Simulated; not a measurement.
**TiAu (Pmma): majority and minority states**

The source of the geometry is a structure from the Materials Project; atoms and cell stay fixed.

Functional, mesh and filling: PBE, 6×10×6 k mesh, Fermi–Dirac smearing of 0.03 eV. LAPW is all-electron LAPW. Site moments are integrated in spheres about the atoms.

The run was typed so:

```yaml
crystal:
  lattice:
    - [4.61507137, 0.0, 0.0]
    - [0.0, 2.9551944, 0.0]
    - [0.0, 0.0, 4.947513]
  atoms:
    - { symbol: Ti, position: [0.25, 0.0, 0.82019051], spin: 0.7 }
    - { symbol: Ti, position: [0.75, 0.0, 0.17980949], spin: 0.7 }
    - { symbol: Au, position: [0.25, 0.5, 0.32411048] }
    - { symbol: Au, position: [0.75, 0.5, 0.67588952] }
magnetization:
  spin_polarized: true
kpoints:
  mp_grid: { grid: [6, 10, 6] }
scf:
  occupations: { method: fermi_dirac, width: 0.03 }
  lower_state_search: "off"
hamiltonian:
  xc: pbe
  pseudopotentials: { kind: all_electron, lapw: { basis_error: 0.001 } }
output:
  forces: true
  stress: true
  eigenvalues: false
  populations: true
  dos: { projected: true, de: 0.1, e_range: [-8, 5] }
```

Command: `dft run input.yaml --threads 2 --pin off --max-ram 6144MiB --backend cpu --events-out ev --progress --plain --runs-dir out`

Density of states, smoothed by a Gaussian of 0.15 eV:

```json
{"E − E_F (eV)": "-7.00", "majority (states/eV/cell)": "0.51", "minority (states/eV/cell)": "0.46"}
{"E − E_F (eV)": "-6.60", "majority (states/eV/cell)": "1.43", "minority (states/eV/cell)": "1.11"}
{"E − E_F (eV)": "-6.20", "majority (states/eV/cell)": "3.59", "minority (states/eV/cell)": "3.28"}
{"E − E_F (eV)": "-5.80", "majority (states/eV/cell)": "4.18", "minority (states/eV/cell)": "4.39"}
{"E − E_F (eV)": "-5.40", "majority (states/eV/cell)": "3.39", "minority (states/eV/cell)": "3.38"}
{"E − E_F (eV)": "-5.00", "majority (states/eV/cell)": "3.47", "minority (states/eV/cell)": "3.61"}
{"E − E_F (eV)": "-4.60", "majority (states/eV/cell)": "3.32", "minority (states/eV/cell)": "3.36"}
{"E − E_F (eV)": "-4.20", "majority (states/eV/cell)": "3.60", "minority (states/eV/cell)": "3.59"}
{"E − E_F (eV)": "-3.80", "majority (states/eV/cell)": "2.67", "minority (states/eV/cell)": "2.75"}
{"E − E_F (eV)": "-3.40", "majority (states/eV/cell)": "1.26", "minority (states/eV/cell)": "1.33"}
{"E − E_F (eV)": "-3.00", "majority (states/eV/cell)": "0.74", "minority (states/eV/cell)": "0.81"}
{"E − E_F (eV)": "-2.60", "majority (states/eV/cell)": "0.53", "minority (states/eV/cell)": "0.50"}
{"E − E_F (eV)": "-2.20", "majority (states/eV/cell)": "0.52", "minority (states/eV/cell)": "0.47"}
{"E − E_F (eV)": "-1.80", "majority (states/eV/cell)": "0.69", "minority (states/eV/cell)": "0.51"}
{"E − E_F (eV)": "-1.40", "majority (states/eV/cell)": "1.37", "minority (states/eV/cell)": "0.78"}
{"E − E_F (eV)": "-1.00", "majority (states/eV/cell)": "2.20", "minority (states/eV/cell)": "1.35"}
{"E − E_F (eV)": "-0.60", "majority (states/eV/cell)": "3.15", "minority (states/eV/cell)": "1.52"}
{"E − E_F (eV)": "-0.20", "majority (states/eV/cell)": "2.53", "minority (states/eV/cell)": "1.44"}
{"E − E_F (eV)": "0.20", "majority (states/eV/cell)": "1.85", "minority (states/eV/cell)": "1.59"}
{"E − E_F (eV)": "0.60", "majority (states/eV/cell)": "1.53", "minority (states/eV/cell)": "3.07"}
{"E − E_F (eV)": "1.00", "majority (states/eV/cell)": "2.02", "minority (states/eV/cell)": "2.67"}
{"E − E_F (eV)": "1.40", "majority (states/eV/cell)": "2.88", "minority (states/eV/cell)": "2.35"}
{"E − E_F (eV)": "1.80", "majority (states/eV/cell)": "4.21", "minority (states/eV/cell)": "2.69"}
{"E − E_F (eV)": "2.20", "majority (states/eV/cell)": "2.02", "minority (states/eV/cell)": "3.45"}
{"E − E_F (eV)": "2.60", "majority (states/eV/cell)": "1.05", "minority (states/eV/cell)": "2.49"}
{"E − E_F (eV)": "3.00", "majority (states/eV/cell)": "0.96", "minority (states/eV/cell)": "1.40"}
{"E − E_F (eV)": "3.40", "majority (states/eV/cell)": "0.87", "minority (states/eV/cell)": "1.01"}
{"E − E_F (eV)": "3.80", "majority (states/eV/cell)": "0.91", "minority (states/eV/cell)": "0.97"}
{"E − E_F (eV)": "4.20", "majority (states/eV/cell)": "0.69", "minority (states/eV/cell)": "1.02"}
```

Problem. What spin moment does the cell carry?

Solution. 1.81 μB. Site moments (μB): Ti1 0.78, Ti2 0.78, Au3 0.03, Au4 0.03.

Löwdin populations of d and f shells (filled inner shells left out):

| shell | up | down |
| --- | --- | --- |
| Ti1 3d | 1.93 | 1.06 |
| Ti2 3d | 1.93 | 1.06 |
| Au3 5d | 4.78 | 4.76 |
| Au4 5d | 4.78 | 4.76 |

The runs typed with the search for lower states off end where their start leads. Spin–orbit coupling is left out although heavy atoms are present. These are results for the start and cell typed. The real compound can order otherwise, in a larger cell, or not at all, since semilocal functionals without spin fluctuations often overstate magnetism; near a collapse of the moment, mesh and smearing move it by tens of per cent.

Timing: the run behind this (4 atoms in its input) needed 3.1 min of wall time on 2 threads of Arm Neoverse V1, with a peak memory of 1.6 GiB. The host was shared with other jobs. The program was a development build.
